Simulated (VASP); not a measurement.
# CdTe in VASP: notebook, part 3 of 3

VASP 6.6.1. Earlier steps stand in the parts before.

### Step 5. Single point, PBE (uniaxial z strain +0.6%)

Input file INCAR:

```
SYSTEM = CdTe
PREC     = Accurate       ! precision mode
ENCUT    = 500            ! plane-wave cutoff, eV
EDIFF    = 1E-6           ! SCF threshold, eV
ISMEAR   = 0              ! smearing method
SIGMA    = 0.01           ! smearing width, eV
LREAL    = .False.        ! projectors in reciprocal space
LASPH    = .True.         ! aspherical terms in the spheres
NELM     = 120            ! most SCF steps
ALGO     = Normal         ! electronic algorithm
ISIF     = 2              ! what is computed and relaxed
LWAVE    = .False.        ! write WAVECAR
LCHARG   = .False.        ! write CHGCAR
GGA      = PE             ! functional
NBANDS   = 16             ! bands
GGA_COMPAT= .False.
```

Input file KPOINTS:

```
regular mesh
0
Gamma
  4 4 4
  0 0 0
```

Input file POSCAR:

```
CdTe
1.0
    0.0000000000      3.2799012452      3.2985966823
    3.2799012452      0.0000000000      3.2985966823
    3.2799012452      3.2799012452      0.0000000000
Cd Te
1 1
Direct
    0.0000000000      0.0000000000      0.0000000000
    0.2500000000      0.2500000000      0.2500000000
```

Potentials or basis: VASP PAW PBE potentials, release 64 (Cd, Te).

Run with:

```bash
> cat potpaw_PBE.64/Cd/POTCAR potpaw_PBE.64/Te/POTCAR > POTCAR
> mpirun -np 1 vasp_std > vasp.out
```

OUTCAR:

```text
SYSTEM = CdTe
   PREC = Accurate
   ENCUT = 500
   EDIFF = 1E-6
   ISMEAR = 0
   LREAL = .False.
   LASPH = .True.
   NELM = 120
   ISIF = 2
   GGA = PE

 ion  position               nearest neighbor table
   1  0.000  0.000  0.000-   2 2.85   2 2.85   2 2.85   2 2.85
   2  0.250  0.250  0.250-   1 2.85   1 2.85   1 2.85   1 2.85

  LATTYP: Found a body centered tetragonal cell.
 ALAT       =     4.6384808242
 C/A-ratio  =     1.4222745797

  Lattice vectors:

 A1 = (  -3.2799012452,   0.0000000000,   3.2985966823)
 A2 = (   3.2799012452,   0.0000000000,   3.2985966823)
 A3 = (   0.0000000000,   3.2799012452,  -3.2985966823)

Analysis of symmetry for initial positions (statically):
=====================================================================
 Subroutine PRICEL returns:
 Original cell was already a primitive cell.

 Routine SETGRP: Setting up the symmetry group for a
 body centered tetragonal supercell.

 Subroutine GETGRP returns: Found  8 space group operations
 (whereof  8 operations were pure point group operations)
 out of a pool of 16 trial point group operations.

The static configuration has the point symmetry D_2d.

Analysis of symmetry for dynamics (positions and initial velocities):
=====================================================================
 Subroutine PRICEL returns:
 Original cell was already a primitive cell.

 Routine SETGRP: Setting up the symmetry group for a
 body centered tetragonal supercell.

 Subroutine GETGRP returns: Found  8 space group operations
 (whereof  8 operations were pure point group operations)
 out of a pool of 16 trial point group operations.

The dynamic configuration has the point symmetry D_2d.

 Subroutine INISYM returns: Found  8 space group operations
 (whereof  8 operations are pure point group operations),
 and found     1 'primitive' translations

----------------------------------------------------------------------------------------

[... 99 lines left out ...]
     AMIX     =   0.40;   BMIX     =  1.00
     AMIX_MAG =   1.60;   BMIX_MAG =  1.00
  volume/ion in A,a.u.               =      35.49       239.47
  Fermi-wavevector in a.u.,A,eV,Ry     =   1.036268  1.958263 14.610635  1.073851
  Thomas-Fermi vector in A             =   2.170651
   LORBIT       =      0    0 simple, 1 ext, 2 COOP (PROOUT), +10 PAW based schemes
   GGA     = PE    functional components
   LHFCALC =     F    Hartree Fock is set to
   AEXX    =    0.0000 exact exchange contribution
   IVDW    =     0    specifies the selected vdW correction
   LEPSILON=     F    determine dielectric tensor
   LRPA    =     F    only Hartree local field effects (RPA)
 non-spin polarized calculation
 Gauss-broadening in eV      SIGMA  =   0.01
  energy-cutoff  :      500.00
  volume of cell :       70.97
 maximum number of plane-waves:      1820
 NGX is ok and might be reduce to    36
   NGX = 17   NGY = 17   NGZ = 17

 number of electron      18.0000006 magnetization

 Free energy of the ion-electron system (eV)
  ---------------------------------------------------
  ext. energy  EPLUGINS =         0.00000000
  ---------------------------------------------------
  free energy    TOTEN  =        -4.74885899 eV

  energy without entropy =       -4.74885899  energy(sigma->0) =       -4.74885899

 E-fermi :   2.1021     XC(G=0):  -8.3863

 val. band max:        2.0075558060   @ k =   0.0000   0.0000   0.0000
 cond. band min:       2.6324675526   @ k =   0.0000   0.0000   0.0000
 fundamental gap:      0.6249117466
 Fermi energy:         2.1021495231

 k-point     1 :       0.0000    0.0000    0.0000
  band No.  band energies     occupation
      1      -8.9353      2.00000
      2      -6.1819      2.00000
      3      -6.1805      2.00000
      4      -6.1805      2.00000
      5      -5.9528      2.00000
      6      -5.9523      2.00000
[... 224 lines left out ...]
      3      -6.0656      2.00000
      4      -5.9781      2.00000
      5      -5.9511      2.00000
      6      -5.4293      2.00000
[... 8 lines left out ...]
     15      12.9603      0.00000
     16      13.1706      0.00000

------------------------ aborting loop because EDIFF is reached ----------------------------------------

  FORCE on cell =-STRESS in cart. coord.  units (eV):
  Direction    XX          YY          ZZ          XY          YZ          ZX
  --------------------------------------------------------------------------------------
  -------------------------------------------------------------------------------------
  Total        0.4958973      0.4958973      0.4553246      0.0000000      0.0000000     -0.0000000
  in kB       11.1949346     11.1949346     10.2790022      0.0000000      0.0000000     -0.0000000
  external PRESSURE =      10.8896238 kB  Pullay stress =       0.0000000 kB

 VOLUME and BASIS-vectors are now :
 -----------------------------------------------------------------------------
  energy-cutoff  :      500.00
  volume of cell :       70.97
      direct lattice vectors                 reciprocal lattice vectors
     0.000000000  3.279901245  3.298596682    -0.152443614  0.152443614  0.151579610
     3.279901245  0.000000000  3.298596682     0.152443614 -0.152443614  0.151579610
     3.279901245  3.279901245  0.000000000     0.152443614  0.152443614 -0.151579610

 POSITION                                       TOTAL-FORCE (eV/Angst)
 -----------------------------------------------------------------------------------
      0.00000      0.00000      0.00000         0.000000      0.000000      0.000000
      1.63995      1.63995      1.64930        -0.000000     -0.000000      0.000000
 -----------------------------------------------------------------------------------
    total drift:                                0.000000      0.000000     -0.000000

  FREE ENERGIE OF THE ION-ELECTRON SYSTEM (eV)
  ---------------------------------------------------
  free  energy   TOTEN  =        -4.7488589887 eV

  energy  without entropy=       -4.7488589887  energy(sigma->0) =       -4.74885899
```

stdout:

```text
POSCAR found type information on POSCAR CdTe
 POSCAR found :  2 types and       2 ions
 scaLAPACK will be used
 LDA part: xc-table for (Slater+PW92), standard interpolation
 POSCAR, INCAR and KPOINTS ok, starting setup
 FFT: planning ... GRIDC
 FFT: planning ... GRID_SOFT
 FFT: planning ... GRID
 WAVECAR not read
 entering main loop
```

Wall time 9.2 s (1 thread of Intel Xeon 6975P-C (Granite Rapids), shared host); peak memory 0.21 GiB.

Results:

| Quantity | Value |
| --- | --- |
| Free energy | -4.7489 eV |
| Pressure | 1.1 GPa |
| Band gap on the k mesh | 0.62 eV, direct |

Caveat: the cell differs from its parent crystal (uniaxial z strain +0.6%); spin-orbit coupling is left out, which moves the levels of the heavy elements.

### Step 6. Single point, PBE (shear xy strain -4.8%)

Input file INCAR:

```
SYSTEM = CdTe
PREC = Accurate ; ENCUT = 500
EDIFF = 1E-6 ; ISMEAR = 0
SIGMA = 0.01 ; LREAL = .False.
LASPH = .True. ; NELM = 120
ALGO = Normal ; ISIF = 2
LWAVE = .False. ; LCHARG = .False.
GGA = PE ; NBANDS = 16
GGA_COMPAT = .False.
```

KPOINTS is that of step 5.

Input file POSCAR:

```
CdTe
1.0
   -0.0793736101      3.2799012452      3.2799012452
    3.2799012452     -0.0793736101      3.2799012452
    3.2005276351      3.2005276351      0.0000000000
Cd Te
1 1
Direct
   -0.0047654386     -0.0047654386      0.0047654386
    0.2547654386      0.2547654386      0.2452345614
```

Potentials or basis: VASP PAW PBE potentials, release 64 (Cd, Te).

Run with:

```bash
> cat potpaw_PBE.64/Cd/POTCAR potpaw_PBE.64/Te/POTCAR > POTCAR
> mpirun -np 1 vasp_std > vasp.out
```

OUTCAR:

```text
SYSTEM = CdTe
   PREC = Accurate
   ENCUT = 500
   EDIFF = 1E-6
   ISMEAR = 0
   LREAL = .False.
   LASPH = .True.
   NELM = 120
   ISIF = 2
   GGA = PE

 ion  position               nearest neighbor table
   1  0.995  0.995  0.005-   2 2.83   2 2.83   2 2.85   2 2.85
   2  0.255  0.255  0.245-   1 2.83   1 2.83   1 2.85   1 2.85

  LATTYP: Found a body centered orthorhombic cell.
 ALAT       =     4.5262295883
 B/A-ratio  =     1.0496003279
 C/A-ratio  =     1.4492862906

  Lattice vectors:

 A1 = (   0.0793736101,  -3.2799012452,  -3.2799012452)
 A2 = (  -0.0793736101,   3.2799012452,  -3.2799012452)
 A3 = (   3.2799012452,  -0.0793736101,   3.2799012452)

Analysis of symmetry for initial positions (statically):
=====================================================================
 Subroutine PRICEL returns:
 Original cell was already a primitive cell.

 Routine SETGRP: Setting up the symmetry group for a
 body centered orthorhombic supercell.

 Subroutine GETGRP returns: Found  4 space group operations
 (whereof  4 operations were pure point group operations)
 out of a pool of  8 trial point group operations.

The static configuration has the point symmetry C_2v.

Analysis of symmetry for dynamics (positions and initial velocities):
=====================================================================
 Subroutine PRICEL returns:
 Original cell was already a primitive cell.

 Routine SETGRP: Setting up the symmetry group for a
 body centered orthorhombic supercell.

 Subroutine GETGRP returns: Found  4 space group operations
 (whereof  4 operations were pure point group operations)
 out of a pool of  8 trial point group operations.

The dynamic configuration has the point symmetry C_2v.

 Subroutine INISYM returns: Found  4 space group operations
 (whereof  4 operations are pure point group operations),
 and found     1 'primitive' translations

----------------------------------------------------------------------------------------

                                     Primitive cell

  volume of cell :      70.5274

  direct lattice vectors                    reciprocal lattice vectors
    -0.079373610  3.279901245  3.279901245    -0.148841646  0.148841646  0.152443614
     3.279901245 -0.079373610  3.279901245     0.148841646 -0.148841646  0.152443614
     3.200527635  3.200527635  0.000000000     0.156224241  0.156224241 -0.152443614

  length of vectors
     4.639159894  4.639159894  4.526229588     0.259897532  0.259897532  0.268423327

  position of ions in fractional coordinates (direct lattice)
     0.995234561  0.995234561  0.004765439
     0.254765439  0.254765439  0.245234561

  ion indices of the primitive-cell ions
   primitive index   ion index
                 1           1
                 2           2

----------------------------------------------------------------------------------------

 KPOINTS: regular mesh

Automatic generation of k-mesh.
 Grid dimensions read from file:
 generate k-points for:    4    4    4

 Generating k-lattice:

  Cartesian coordinates                     Fractional coordinates (reciprocal lattice)
    -0.037210412  0.037210412  0.038110904     0.250000000  0.000000000  0.000000000
     0.037210412 -0.037210412  0.038110904     0.000000000  0.250000000  0.000000000
     0.039056060  0.039056060 -0.038110904     0.000000000  0.000000000  0.250000000

  Length of vectors
     0.064974383  0.064974383  0.067105832

  Shift w.r.t. Gamma in fractional coordinates (k-lattice)
     0.000000000  0.000000000  0.000000000

 Subroutine IBZKPT returns following result:
 ===========================================

 Found     18 irreducible k-points:

 Following reciprocal coordinates:
            Coordinates               Weight
  0.000000  0.000000  0.000000      1.000000
  0.250000  0.000000  0.000000      4.000000
  0.500000  0.000000  0.000000      2.000000
  0.250000  0.250000  0.000000      2.000000
  0.500000  0.250000  0.000000      4.000000
 -0.250000  0.250000  0.000000      2.000000
[... 10 lines left out ...]
  0.250000  0.250000  0.500000      2.000000
 -0.250000  0.250000  0.500000      2.000000
   k-points           NKPTS =     18   k-points in BZ     NKDIM =     18   number of bands    NBANDS=     16
   number of dos      NEDOS =    301   number of ions     NIONS =      2
   total plane-waves  NPLWV =  46656
   dimension x,y,z NGX =    36 NGY =   36 NGZ =   36
   dimension x,y,z NGXF=    72 NGYF=   72 NGZF=   72
   ions per type =               1   1
   NGX,Y,Z   is equivalent  to a cutoff of  12.90, 12.90, 13.22 a.u.
   NGXF,Y,Z  is equivalent  to a cutoff of  25.80, 25.80, 26.45 a.u.
 SYSTEM =  CdTe
   PREC   = accura    normal or accurate (medium, high low for compatibility)
   ISTART =      0    job   : 0-new  1-cont  2-samecut
   ICHARG =      2    charge: 1-file 2-atom 10-const
   ISPIN  =      1    spin polarized calculation?
   LNONCOLLINEAR =      F non collinear calculations
   LSORBIT =      F    spin-orbit coupling
   LASPH  =      T    aspherical Exc in radial PAW
   ENCUT  =  500.0 eV  36.75 Ry    6.06 a.u.   8.46  8.46  8.25*2*pi/ulx,y,z
   NELM   =    120;   NELMIN=  2; NELMDL= -5     # of ELM steps
   EDIFF  = 0.1E-05   stopping-criterion for ELM
   LREAL  =      F    real-space projection
   EDIFFG = 0.1E-04   stopping-criterion for IOM
   NSW    =      0    number of steps for IOM
   IBRION =     -1    ionic relax: 0-MD 1-quasi-New 2-CG
   NFREE  =      0    steps in history (QN), initial steepest desc. (CG)
   ISIF   =      2    stress and relaxation
   ISYM   =      2    0-nonsym 1-usesym 2-fastsym
   POTIM  = 0.5000    time-step for ionic-motion
   TEBEG  =    0.0;   TEEND  =   0.0 temperature during run
   PSTRESS=    0.0 pullay stress
   NELECT =      18.0000    total number of electrons
   NUPDOWN=      -1.0000    fix difference up-down
   EMIN   =  10.00;   EMAX   =-10.00  energy-range for DOS
   EFERMI =   0.00;   METHOD = LEGACY
   ISMEAR =     0;   SIGMA  =   0.01  broadening in eV -4-tet -1-fermi 0-gaus
   EFERMI_NEDOS =   21; number of points for ismear=-14 and -15
   IALGO  =     38    algorithm
   IMIX   =      4    mixing-type and parameters
     AMIX     =   0.40;   BMIX     =  1.00
     AMIX_MAG =   1.60;   BMIX_MAG =  1.00
  volume/ion in A,a.u.               =      35.26       237.97
  Fermi-wavevector in a.u.,A,eV,Ry     =   1.038436  1.962359 14.671831  1.078349
  Thomas-Fermi vector in A             =   2.172920
   LORBIT       =      0    0 simple, 1 ext, 2 COOP (PROOUT), +10 PAW based schemes
   GGA     = PE    functional components
   LHFCALC =     F    Hartree Fock is set to
   AEXX    =    0.0000 exact exchange contribution
   IVDW    =     0    specifies the selected vdW correction
   LEPSILON=     F    determine dielectric tensor
   LRPA    =     F    only Hartree local field effects (RPA)
 non-spin polarized calculation
 Gauss-broadening in eV      SIGMA  =   0.01
  energy-cutoff  :      500.00
  volume of cell :       70.53
 maximum number of plane-waves:      1815
 NGX is ok and might be reduce to    36
   NGX = 17   NGY = 17   NGZ = 17

 number of electron      18.0000001 magnetization

 Free energy of the ion-electron system (eV)
  ---------------------------------------------------
  ext. energy  EPLUGINS =         0.00000000
  ---------------------------------------------------
  free energy    TOTEN  =        -4.73613085 eV

  energy without entropy =       -4.73613085  energy(sigma->0) =       -4.73613085

 E-fermi :   2.2716     XC(G=0):  -8.4160

 val. band max:        2.1812243119   @ k =   0.0000   0.0000   0.0000
 cond. band min:       2.6951847908   @ k =   0.0000   0.0000   0.0000
 fundamental gap:      0.5139604790
 Fermi energy:         2.2716338296

 k-point     1 :       0.0000    0.0000    0.0000
  band No.  band energies     occupation
      1      -8.9105      2.00000
      2      -6.1477      2.00000
      3      -6.1449      2.00000
      4      -6.1395      2.00000
      5      -5.9140      2.00000
      6      -5.9125      2.00000
[... 8 lines left out ...]
     15      11.3199      0.00000
     16      11.3556      0.00000
[... 305 lines left out ...]
 k-point    18 :      -0.2500    0.2500    0.5000
  band No.  band energies     occupation
      1      -8.4348      2.00000
      2      -6.0355      2.00000
      3      -6.0303      2.00000
      4      -5.9393      2.00000
      5      -5.9106      2.00000
      6      -5.3864      2.00000
[... 8 lines left out ...]
     15      12.6193      0.00000
     16      13.3630      0.00000

------------------------ aborting loop because EDIFF is reached ----------------------------------------

  FORCE on cell =-STRESS in cart. coord.  units (eV):
  Direction    XX          YY          ZZ          XY          YZ          ZX
  --------------------------------------------------------------------------------------
  -------------------------------------------------------------------------------------
  Total        0.5840262      0.5840262      0.5703096      0.3902807      0.0000000      0.0000000
  in kB       13.2673761     13.2673761     12.9557748      8.8660415      0.0000000      0.0000000
  external PRESSURE =      13.1635090 kB  Pullay stress =       0.0000000 kB

 VOLUME and BASIS-vectors are now :
 -----------------------------------------------------------------------------
  energy-cutoff  :      500.00
  volume of cell :       70.53
      direct lattice vectors                 reciprocal lattice vectors
    -0.079373610  3.279901245  3.279901245    -0.148841646  0.148841646  0.152443614
     3.279901245 -0.079373610  3.279901245     0.148841646 -0.148841646  0.152443614
     3.200527635  3.200527635  0.000000000     0.156224241  0.156224241 -0.152443614

 POSITION                                       TOTAL-FORCE (eV/Angst)
 -----------------------------------------------------------------------------------
      3.20053      3.20053      6.52854        -0.000000     -0.000000     -0.001049
      1.60026      1.60026      1.67121         0.000000      0.000000      0.001049
 -----------------------------------------------------------------------------------
    total drift:                               -0.000000     -0.000000      0.000108

  FREE ENERGIE OF THE ION-ELECTRON SYSTEM (eV)
  ---------------------------------------------------
  free  energy   TOTEN  =        -4.7361308503 eV

  energy  without entropy=       -4.7361308503  energy(sigma->0) =       -4.73613085
```

stdout:

```text
POSCAR found type information on POSCAR CdTe
 POSCAR found :  2 types and       2 ions
 scaLAPACK will be used
 LDA part: xc-table for (Slater+PW92), standard interpolation
 POSCAR, INCAR and KPOINTS ok, starting setup
 FFT: planning ... GRIDC
 FFT: planning ... GRID_SOFT
 FFT: planning ... GRID
 WAVECAR not read
 entering main loop
```

Run time: 11 s. Hardware: 1 thread of Intel Xeon 6975P-C (Granite Rapids), shared host; peak memory 0.2 GiB.

What came out:

```
Free energy            : -4.7361 eV
Pressure               : 1.3 GPa
Band gap on the k mesh : 0.51 eV, direct
```

Levels at points of the mesh, in eV from the valence-band top:
| k point | band 6 | band 7 | band 8 | band 9 | band 10 | band 11 | band 12 | band 13 |
| --- | --- | --- | --- | --- | --- | --- | --- | --- |
| (0.00, 0.00, 0.00) | -8.09 | -0.24 | -0.15 | 0.00 | 0.51 | 4.29 | 4.51 | 4.70 |
| (0.50, 0.00, 0.00) | -7.79 | -4.41 | -0.85 | -0.70 | 1.80 | 5.14 | 5.19 | 6.92 |
| (0.50, 0.50, 0.00) | -7.64 | -4.28 | -2.06 | -1.67 | 2.22 | 2.87 | 8.53 | 8.76 |
| (0.00, 0.00, 0.50) | -7.74 | -4.31 | -0.98 | -0.85 | 1.48 | 4.95 | 4.98 | 6.87 |
| (0.50, 0.00, 0.50) | -7.64 | -4.27 | -1.87 | -1.87 | 2.53 | 2.54 | 8.25 | 8.74 |

Caveat: the k points lie up to 0.42 Å⁻¹ apart; the cell differs from its parent crystal (shear xy strain -4.8%); spin-orbit coupling is left out, which moves the levels of the heavy elements.

### Step 7. The runs side by side

```tsv
level	cell	cutoff (eV)	grid for exact exchange (PRECFOCK)	screening parameter	gap on the mesh (eV)	pressure (GPa)
HSE06	a = 4.652, b = 4.652, c = 4.638 Å, angles 60.1, 60.1, 59.8°, 2 atoms	520	Normal	0.2079 1/Å	1.42	0.0
HSE06	a = 4.639, b = 4.639, c = 4.526 Å, angles 60.8, 60.8, 61.6°, 2 atoms	520	Normal	0.2079 1/Å	1.30	0.2
PBE	a = 4.638 Å, angles 60.0°, 2 atoms	500	-	-	0.65	1.3
PBE	a = 4.652, b = 4.652, c = 4.638 Å, angles 60.1, 60.1, 59.8°, 2 atoms	500	-	-	0.62	1.1
PBE	a = 4.639, b = 4.639, c = 4.526 Å, angles 60.8, 60.8, 61.6°, 2 atoms	500	-	-	0.51	1.3
```

Alike in all rows: task single point; potentials or basis VASP PAW PBE potentials, release 64 (Cd, Te); no spin polarisation; k mesh 4 × 4 × 4; smearing gaussian 0.01 eV.

Caveats: some runs use coarse meshes; spin-orbit coupling is left out, which moves the levels of the heavy elements; the PAW data sets were made with another functional, which shifts forces and pressure a little (some runs).

Absolute energies hang on the potentials; compare differences alone.

### Step 8. Against experiment

Step 4. A measured gap of CdTe is 1.607 eV (0 K; a printed reference work, data compilation); the calculated 0.65 eV misses it by -0.96 eV. Spin-orbit coupling on Cd, Te is left out. The value is that of PBE, without temperature or zero-point motion. Semilocal functionals fall short of measured gaps as a rule.
